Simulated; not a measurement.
Theory: DFT PBE, scalar-relativistic, plane waves, PAW. All cells share a 420 eV cutoff and Γ-centred k meshes spaced at most about 0.3 Å⁻¹ (2π included). No spin polarisation.

Each guess is relaxed in cell and atoms at zero pressure, on a coarse mesh first where it starts far from rest and then on a converged one. The steps can't lower the symmetry of the start, but it can rise. Energies are static (0 K, no zero-point motion).

This guess for MgO isn't its lowest structure:

```cif
data_structure
_symmetry_space_group_name_H-M 'P 1'
_symmetry_Int_Tables_number 1
_cell_length_a 2.8214
_cell_length_b 3.1847
_cell_length_c 7.3582
_cell_angle_alpha 90.000
_cell_angle_beta 90.000
_cell_angle_gamma 90.000
_cell_volume 66.12
loop_
_atom_site_label
_atom_site_type_symbol
_atom_site_fract_x
_atom_site_fract_y
_atom_site_fract_z
_atom_site_occupancy
Mg1 Mg 0.50000 0.50000 0.17805 1
Mg2 Mg 0.50000 0.50000 0.82195 1
Mg3 Mg 0.00000 0.00000 0.50000 1
O1 O 0.50000 0.00000 0.32195 1
O2 O 0.00000 0.50000 0.00000 1
O3 O 0.50000 0.00000 0.67805 1
```

Problem. What does it relax into?

Solution. Pmmm at 11.0 Å³/atom → Pmmm at 12.5 Å³/atom. Conventional cell: a = 2.979 Å, b = 3.234 Å, c = 7.781 Å. Mg on a site of symmetry mm2 has 4 O at 2.00–2.01 Å; Mg on a site of symmetry mmm is surrounded by 4 O at 2.02 Å; O on a site of symmetry mm2 is surrounded by 4 Mg at 2.01–2.02 Å; around O on a site of symmetry mmm lie 4 Mg at 2.00 Å.

```xyz
6
Lattice="2.9792 0.0000 0.0000 0.0000 3.2338 0.0000 0.0000 0.0000 7.7815" Properties=species:S:1:pos:R:3 pbc="T T T"
Mg    1.4896    1.6169    1.3299
Mg    1.4896    1.6169    6.4515
Mg    0.0000    0.0000    3.8907
O     1.4896    0.0000    2.5236
O     0.0000    1.6169    0.0000
O     1.4896    0.0000    5.2579
```

Problem. How far does this end lie above the lowest form of MgO relaxed in the same way, and what is that form?

Solution. It lies 0.31 eV/atom above the lowest of the 18 forms computed, a structure that the Crystallography Open Database (COD) lists, of the rock salt type. Space group Fm-3m (No. 225), cubic, a = 4.253 Å. Mg has 6 O at 2.13 Å; O is surrounded by 6 Mg at 2.13 Å. That form has 9.6 Å³/atom and a gap of 4.46 eV on its mesh; the guess's end has 1.28 eV. Counting O atoms around Mg (those within 1.25 times the shortest such distance or 1.15 times the sum of covalent radii), the guess's end has Mg 4 and the lowest form has Mg 6.

Kohn–Sham gaps at this level usually fall short of measured ones. Some candidate types were left out of the draw beforehand, so a known form may be missing.
